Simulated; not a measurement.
# LuRu3B2 (LuB2Ru3-type): a single-point run

Aim: a sound single-point run of LuRu3B2 (LuB2Ru3-type). The structure is shown as the input types it.

Computed with an electronic-structure code (DFT PBE, scalar-relativistic, plane waves, PAW, unless a step's input says otherwise).

## Step 1: The structure to begin with

Symmetry: P6/mmm, No. 191, hexagonal system. Conventional cell: a = 5.447 Å, b = 5.447 Å, c = 3.008 Å, α = 90.00°, β = 90.00°, γ = 120.00°. Around Lu (site symmetry 6/mmm) lie 2 Lu at 3.01 Å and 12 Ru at 3.11 Å and 6 B at 3.14 Å. B (site symmetry -6m2) is surrounded by 6 Ru at 2.18 Å and 3 Lu at 3.14 Å. Ru (site symmetry mmm) is surrounded by 4 B at 2.18 Å.

As a file:

```xyz
6
Lattice="5.4465 0.0000 0.0000 -2.7233 4.7168 0.0000 0.0000 0.0000 3.0077" Properties=species:S:1:pos:R:3 pbc="T T T"
Lu    0.0000    0.0000    0.0000
B     0.0000    3.1446    0.0000
B     2.7233    1.5723    0.0000
Ru    2.7233    0.0000    1.5038
Ru    1.3616    2.3584    1.5038
Ru   -1.3616    2.3584    1.5038
```

## Step 2: The run

The input, input.yaml:

```yaml
crystal:
  lattice:
    - [5.446531590506, -2.89074642284e-11, -1.392075766971e-19]
    - [-2.723265795228, 4.716834719907, 6.960378834792e-20]
    - [-7.719252140036e-20, -6.250574763319e-34, 3.007661700604]
  atoms:
    - { symbol: Lu, position: [-1.684218583429e-36, -1.160609796869e-35, 7.877292231701e-52] }
    - { symbol: B, position: [0.3333333333333, 0.6666666666667, 1.23252161772e-34] }
    - { symbol: B, position: [0.6666666666667, 0.3333333333333, -1.293984181385e-34] }
    - { symbol: Ru, position: [0.5, 4.349572946295e-32, 0.5] }
    - { symbol: Ru, position: [0.5, 0.5, 0.5] }
    - { symbol: Ru, position: [-2.774848922311e-17, 0.5, 0.5] }
basis:
  ecutwfc: 420
  ecutrho_ratio: 1
kpoints:
  mp_grid: { grid: [6, 6, 8] }
hamiltonian:
  xc: pbe
scf:
  occupations: { method: gaussian, width: 0.05 }
  max_iter: 50
output:
  forces: true
  stress: true
```

Started as:

```console
$ dft run input.yaml --threads 8 --pin off --max-ram 12288MiB --backend cpu --events-out ev --progress --plain --runs-dir out
```

**Question.** How will this run end, and is anything wrong with its input?

This run ends as converged, with warnings (cutoff below recommended). Its log warns: «basis.ecutrho_ratio = 1 (ecutrho = 420 eV) is below the records' recommended 1680 eV»

In the input, basis.ecutrho_ratio is 1. The density cutoff must be at least four times the energy cutoff of the waves.

To check: set basis.ecutrho_ratio to 4.

Of two timed runs behind this (inputs of 6 atoms), the shorter needed 1.3 s of wall time and the longer 1.7 s, on 8 threads of Arm Neoverse V2. Among them: PBE single point, 1.3 s. The hosts were shared, and the program was a development build.
